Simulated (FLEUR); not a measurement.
# TaC: single point with PBE

The system is TaC.

```
Ta C
1.0
     0.00000    2.22300    2.22300
     2.22300    0.00000    2.22300
     2.22300    2.22300    0.00000
Ta C
1 1
Direct
  0.01038 0.98886 0.98331
  0.49476 0.49546 0.50655
```

The cell isn't the ideal one: atoms moved at random, drawn with an rms of 0.05 Å.

* Program: FLEUR MaX-R8.1 (later development tree)
* Task: single point
* Functional: PBE
* Potentials or basis: all-electron
* Basis: FLAPW
* Kmax: 5 1/bohr
* k mesh: 10 × 10 × 10
* Occupations: fermi-dirac, width 0.05 eV
* Spin: no spin polarisation

| Property | Result |
| --- | --- |
| Largest force | 0.952 eV/Å |
| Band gap on the k mesh | none (metal or under the smearing width) |
| Valence electrons inside the program's atomic spheres | Ta 24.37; C 2.28 (radii Ta 2.33, C 1.44 bohr) |

Forces on the atoms (eV/Å):
```
Ta   0.887  0.219 -0.259
C   -0.889 -0.219  0.260
```

Levels at points of the mesh, in eV from the Fermi level:
```
           k point  band 12  band 13  band 14  band 15  band 16  band 17  band 18  band 19
(0.00, 0.00, 0.00)   -14.79    -1.54    -1.50    -1.29    -0.72    -0.25    -0.16     0.78
(0.00, 0.00, 0.50)   -10.33    -8.68    -5.47    -5.47     2.81     2.83     3.80     5.42
(0.00, 0.50, 0.00)   -10.31    -8.71    -5.45    -5.43     2.80     2.81     3.79     5.35
(0.00, 0.50, 0.50)   -12.69    -4.55    -4.53    -1.71    -1.69     2.72     4.21     4.21
(0.50, 0.00, 0.00)   -10.32    -8.70    -5.46    -5.44     2.80     2.82     3.79     5.38
(0.50, 0.00, 0.50)   -12.70    -4.61    -4.56    -1.74    -1.60     2.75     4.21     4.21
(0.50, 0.50, 0.00)   -12.70    -4.61    -4.56    -1.74    -1.60     2.75     4.21     4.21
(0.50, 0.50, 0.50)   -10.31    -8.70    -5.46    -5.44     2.80     2.82     3.79     5.37
```

Core levels (eV from the Fermi level):
```tsv
atom	levels
1 Ta	1s1/2 -67275.8, 2s1/2 -11547.6, 2p1/2 -11034.5, 2p3/2 -9764.2, 3s1/2 -2642.1, 3p1/2 -2414.3, 3p3/2 -2140.8, 4s1/2 -535.3, 3d3/2 -1756.9, 3d5/2 -1697.4, 4p1/2 -441.5, 4p3/2 -378.5, 4d3/2 -224.5, 4d5/2 -212.9
2 C	1s1/2 -265.8
```

Run time: 24 min on 1 thread of Arm Neoverse V1, on a shared host, peak memory 0.21 GiB.

The run has no spin-orbit coupling, so splittings on Ta are missing.
